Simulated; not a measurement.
Something may be wrong with this calculation of EuGa4.

File input.yaml:

```yaml
crystal:
  lattice:
    - [-2.21, 2.21, 5.36]
    - [2.21, -2.21, 5.36]
    - [2.21, 2.21, -5.36]
  atoms:
    - { symbol: Eu, position: [0.0, 0.0, 0.0], spin: 2.0 }
    - { symbol: Ga, position: [0.62, 0.62, 0.0] }
    - { symbol: Ga, position: [0.38, 0.38, 0.0] }
    - { symbol: Ga, position: [0.25, 0.75, 0.5] }
    - { symbol: Ga, position: [0.75, 0.25, 0.5] }
hamiltonian:
  xc: pbesol
  pseudopotentials: { kind: paw }
kpoints:
  mp_grid: { grid: [9, 9, 9] }
scf:
  occupations: { method: fermi_dirac, width: 0.05 }
  max_iter: 100
output:
  forces: true
  stress: true
  eigenvalues: true
```

Potentials or basis: built-in PAW.

The run is started by

```sh
$ dft run input.yaml --threads 2 --pin off --max-ram 5632MiB --backend cpu --events-out ev --progress --plain --runs-dir out
```

Output:

```text
Error: inconsistent input (magnetization.spin_polarized): false but per-atom `spin:`, `per_species`, `initial_magnetization`, `magnetic_field`, or `spin_locking` is set
```

Task: How did it end, and where is the flaw?

Result: The input was rejected before any iteration. The input holds a flaw that was put in on purpose: a moment without spin polarisation (magnetization = left out; crystal.atoms[0].spin = 2).
